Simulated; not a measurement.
## One run on GdGe (Cmcm): U = 2 eV on Gd f

Method: DFT, PBE+U, all-electron LAPW, scalar-relativistic.

Command: `dft run input.yaml --threads 2 --pin off --max-ram 6144MiB --backend cpu --events-out ev --progress --plain --runs-dir out`

```yaml
crystal:
  lattice:
    - [2.1467476083, -5.4358715567, 0.0]
    - [2.1467476083, 5.4358715567, 0.0]
    - [0.0, 0.0, 4.00180246]
  atoms:
    - { symbol: Gd, position: [0.14087884, 0.85912116, 0.75], spin: 7.0 }
    - { symbol: Gd, position: [0.85912116, 0.14087884, 0.25], spin: 7.0 }
    - { symbol: Ge, position: [0.41955526, 0.58044474, 0.75] }
    - { symbol: Ge, position: [0.58044474, 0.41955526, 0.25] }
magnetization:
  spin_polarized: true
kpoints:
  mp_grid: { grid: [6, 6, 6] }
scf:
  occupations: { method: fermi_dirac, width: 0.03 }
hamiltonian:
  xc: pbe
  pseudopotentials: { kind: all_electron, lapw: { basis_error: 0.001 } }
  hubbard: { sites: [{ species: Gd, l: f, u_eff: 2 }] }
output:
  forces: true
  stress: true
  eigenvalues: true
  hubbard: { sites: [{ species: Gd, l: f }] }
  populations: true
```

Output:

```
Gd: projections on atomic orbitals take those of the free atom 1s2 2s2 2p6 3s2 3p6 3d10 4s2 4p6 4d10 4f7 5s2 5p6 5d1 6s2, of charge +0.00 (hamiltonian.pseudopotentials.projection_atoms)
Ge: projections on atomic orbitals take those of the free atom 1s2 2s2 2p6 3s2 3p6 3d10 4s2 4p2, of charge +0.00 (hamiltonian.pseudopotentials.projection_atoms)
LAPW: plane waves up to 8.211 Å⁻¹, error target 1.0e-3 eV per atom; small_component_spin mean_spin; Ge in spheres of 1.329 Å, 22 of its electrons in bands, Dirac shells []; Gd in spheres of 1.466 Å, 34 of its electrons in bands, Dirac shells [] (how accurate: hamiltonian.pseudopotentials.lapw.basis_error, Limitations)
Engine: dft
Pseudopotentials: kind: all_electron
Pseudopotential: Gd, LAPW, valence charge 34, lapw/all_electron/scalar/gaussian/Gd, Koelling and Harmon's equation, gaussian nucleus
Pseudopotential: Ge, LAPW, valence charge 22, lapw/all_electron/scalar/gaussian/Ge, Koelling and Harmon's equation, gaussian nucleus
Functional definition: PBE
  parameter kappa = 0.804
  parameter beta = 0.06672455060314922
  exchange = pbe_x(kappa = kappa, mu = beta*pi^2/3)
  correlation = pbe_c(beta = beta)
Crystal: 4 atoms, lattice volume = 93.398 Å³
Basis set: ecut = 256.90111874967863 eV, 877 PW (Γ), FFT grids on a1+a2, a2, a3, exchange–correlation at level 2
Bands: 76, of which v1, the nominal top of the filled ones, is band 56 counted from 1 (55 counted from 0)
Symmetry: 8 space group operations
Space group: Cmcm (ITA 63), of the structure as read, at distance tolerance 4.5e-5 Å
Magnetic group: BNS 63.457 (UNI 555), of the structure as read, at distance tolerance 4.5e-5 Å
k-points: 52 of 216
Non-local potential: Gd, projectors of the file, none
Non-local potential: Ge, projectors of the file, none
Initial density: superposition of atomic densities (chi_scale 0.1, normalization cell, long waves kept (reshape's long-wave potential 0.01 eV rms))
Starting moments: Σ|m| = 14 μB on 2 of 4 sites
Initial wavefunctions: plane waves of lowest kinetic energy (no species holds an atomic orbital)
Functional: x = pbe(κ = 0.804, μ = 0.2195149727645171), c = pbe(β = 0.06672455060314922)
iter 1 solved again at ethr=4.43e-4 eV; its pass at ethr=1.00e-1 eV (dr2=4.96e-1 eV) is discarded
SCF iter   1: F=—  HF=-727622.357674 eV  |F-HF|=—  |Δ(HF+E_count)|=         —  Δρ=1.08e-2 (↑6.82e-3 ↓1.08e-2)  dr2=4.97e-1  dr2_m=1.40e-2  M=14.529 μB ∫|m|=14.614 μB  β_m=0.30  ethr=4.43e-4  ⟨swp⟩=2.1  Hψ=49103  notcnv=0
[...]
the basis was enlarged: its passes take 526.3 KiB over the memory plan, 2 of 2 planned eigensolver slots
[...]
SCF iter  10: F=—  HF=-727622.463911 eV  |F-HF|=—  |Δ(HF+E_count)|=   2.09e-7  Δρ=5.70e-6 (↑5.29e-6 ↓5.70e-6)  dr2=1.57e-7  dr2_m=1.10e-9  M=14.713 μB ∫|m|=14.889 μB  β_m=0.94  ethr=7.21e-10  ⟨swp⟩=2.5  Hψ=22739  notcnv=0
SCF iter  11: F=—  HF=-727622.463911 eV  |F-HF|=—  |Δ(HF+E_count)|=   8.96e-9  Δρ=2.37e-6 (↑2.37e-6 ↓2.29e-6)  dr2=3.75e-8  dr2_m=6.01e-11  M=14.713 μB ∫|m|=14.889 μB  β_m=0.80  ethr=1.40e-10  ⟨swp⟩=2.5  Hψ=22679  notcnv=0
[...]
  atom   1  Gd    -0.00000000     0.09941223    -0.00000000
  atom   2  Gd     0.00000000    -0.09941223     0.00000000
  atom   3  Ge     0.00000000     0.14476072     0.00000000
  atom   4  Ge    -0.00000000    -0.14476072    -0.00000000
  max |Σ_I F_I| component: 0.00e0 eV/Å
--- Stress (GPa, compression-positive) ---
        1.394132      -0.000000      -0.000000
       -0.000000       0.616847       0.000000
       -0.000000       0.000000       0.823198
  P = ⅓ Tr σ = 0.9447 GPa (9.447 kbar)
--- Band table (eV; the first three rows and the last of 104) ---
  k-point 0 ↑: bands = ["-256.9303", "-256.9303", "-256.9227", "-256.9227", "-256.9181", "-256.9181", "-147.9753", "-147.9750", "-128.4413", "-128.4413", "-128.4404", "-128.4404", "-128.4395", "-128.4395", "-128.4333", "-128.4333", "-128.4253", "-128.4253", "-95.1321", "-95.1296", "-95.1164", "-95.1145", "-95.0610", "-95.0607", "-29.9088", "-29.8681", "-8.9941", "-8.9477", "-8.8885", "-8.8764", "- …
  k-point 1 ↑: bands = ["-256.9303", "-256.9303", "-256.9227", "-256.9227", "-256.9181", "-256.9181", "-147.9753", "-147.9750", "-128.4413", "-128.4413", "-128.4404", "-128.4404", "-128.4395", "-128.4395", "-128.4333", "-128.4333", "-128.4253", "-128.4253", "-95.1320", "-95.1298", "-95.1162", "-95.1146", "-95.0610", "-95.0607", "-29.9047", "-29.8695", "-8.9874", "-8.9393", "-8.8992", "-8.8837", "- …
  k-point 2 ↑: bands = ["-256.9303", "-256.9303", "-256.9227", "-256.9227", "-256.9181", "-256.9181", "-147.9752", "-147.9750", "-128.4413", "-128.4413", "-128.4404", "-128.4404", "-128.4395", "-128.4395", "-128.4333", "-128.4333", "-128.4253", "-128.4253", "-95.1315", "-95.1303", "-95.1158", "-95.1149", "-95.0609", "-95.0608", "-29.8946", "-29.8743", "-8.9675", "-8.9183", "-8.9122", "-8.9063", "- …
  k-point 51 ↓: bands = ["-250.8974", "-250.8974", "-250.8936", "-250.8936", "-250.8867", "-250.8867", "-147.9771", "-147.9771", "-122.4684", "-122.4684", "-122.4682", "-122.4682", "-122.4595", "-122.4595", "-122.4585", "-122.4585", "-122.4584", "-122.4584", "-95.1314", "-95.1314", "-95.1181", "-95.1181", "-95.0666", "-95.0666", "-26.7274", "-26.7274", "-8.9421", "-8.9421", "-8.8997", "-8.8997", " …
Occupation matrices written to <dir>
--- Löwdin populations: 4 sites ---
  site symbol       q [e]    m [muB]
     0     Gd     63.7004     7.4064
     1     Gd     63.7004     7.4064
     2     Ge     32.2561    -0.0559
     3     Ge     32.2561    -0.0559
  spilling = 0.000453 (of n_electrons = 192.000000)
--- Occupation matrices: 2 shells (run DFT+U table (ortho-atomic); ε = 4.99e-3) ---
  Gd0 f_4F: site group C2v (mm2)
  Gd0 f_4F up     Tr n = 6.9935  λ = 0.999 0.999 0.999 0.999 0.999 0.999 0.999  [7× z3 0.14 A1(0.29)]
  Gd0 f_4F dn     Tr n = 0.0452  λ = 0.003 0.004 0.006 0.006 0.007 0.007 0.014  [6× z3 0.17 A1(0.33) | xz2 0.75 B2(1.00)]
  Gd1 f_4F: site group C2v (mm2)
  Gd1 f_4F up     Tr n = 6.9935  λ = 0.999 0.999 0.999 0.999 0.999 0.999 0.999  [7× z3 0.14 A1(0.29)]
  Gd1 f_4F dn     Tr n = 0.0452  λ = 0.003 0.004 0.006 0.006 0.007 0.007 0.014  [6× z3 0.17 A1(0.33) | xz2 0.75 B2(1.00)]
  Tr n, λ and their labels are of the run-group-symmetrised matrices; stabiliser: 8 of 16 elements of G0×{1,Θ} (closed), max defect 4.5e-15 at τ = 1.1e-3
```

populations.tsv:

```
# site	symbol	l	j	q_up	q_dn
# orbitals = lowdin
# n_electrons = 192.000000
# spilling = 0.000453
# projection_atom_Gd: 1s2 2s2 2p6 3s2 3p6 3d10 4s2 4p6 4d10 4f7 5s2 5p6 5d1 6s2
# projection_atom_Ge: 1s2 2s2 2p6 3s2 3p6 3d10 4s2 4p2
0	Gd	0_1S	-	1.000000	1.000000
0	Gd	0_2S	-	0.999990	0.999990
0	Gd	0_3S	-	0.999866	0.999865
0	Gd	0_4S	-	0.998564	0.998584
0	Gd	0_5S	-	0.975228	0.979035
0	Gd	0_6S	-	0.233379	0.209127
0	Gd	1_2P	-	3.000000	3.000000
0	Gd	1_3P	-	2.999998	2.999998
0	Gd	1_4P	-	2.999923	2.999910
0	Gd	1_5P	-	2.989136	2.980150
0	Gd	2_3D	-	4.999998	4.999998
0	Gd	2_4D	-	4.999951	4.999962
0	Gd	2_5D	-	1.363897	0.935182
0	Gd	3_4F	-	6.993454	0.045209
1	Gd	0_1S	-	1.000000	1.000000
1	Gd	0_2S	-	0.999990	0.999990
1	Gd	0_3S	-	0.999866	0.999865
1	Gd	0_4S	-	0.998564	0.998584
1	Gd	0_5S	-	0.975228	0.979035
1	Gd	0_6S	-	0.233379	0.209127
1	Gd	1_2P	-	3.000000	3.000000
1	Gd	1_3P	-	2.999998	2.999998
1	Gd	1_4P	-	2.999923	2.999910
1	Gd	1_5P	-	2.989136	2.980150
1	Gd	2_3D	-	4.999998	4.999998
1	Gd	2_4D	-	4.999951	4.999962
1	Gd	2_5D	-	1.363897	0.935182
1	Gd	3_4F	-	6.993454	0.045209
2	Ge	0_1S	-	0.999994	0.999994
2	Ge	0_2S	-	0.999709	0.999704
2	Ge	0_3S	-	0.993486	0.993387
2	Ge	0_4S	-	0.667557	0.686958
2	Ge	1_2P	-	2.999995	2.999995
2	Ge	1_3P	-	2.998388	2.998325
2	Ge	1_4P	-	1.443403	1.480515
2	Ge	2_3D	-	4.997554	4.997130
3	Ge	0_1S	-	0.999994	0.999994
3	Ge	0_2S	-	0.999709	0.999704
3	Ge	0_3S	-	0.993486	0.993387
[...]
```

Site moments (μB): Gd1 7.17, Gd2 7.17, Ge3 -0.04, Ge4 -0.04. Cell moment 14.71 μB.

The magnetic group in the log treats spin as a scalar label, without spin–orbit coupling.

Spin–orbit coupling is left out although heavy atoms are present. With open f shells a run can end in a state that isn't the lowest. The magnetic state is the one that this cell and start allow. It needn't be the compound's measured order, which may need a larger cell or be absent.

It took 2.2 min on 2 threads of Arm Neoverse V1, with other jobs on the host, peak memory 1.3 GiB.
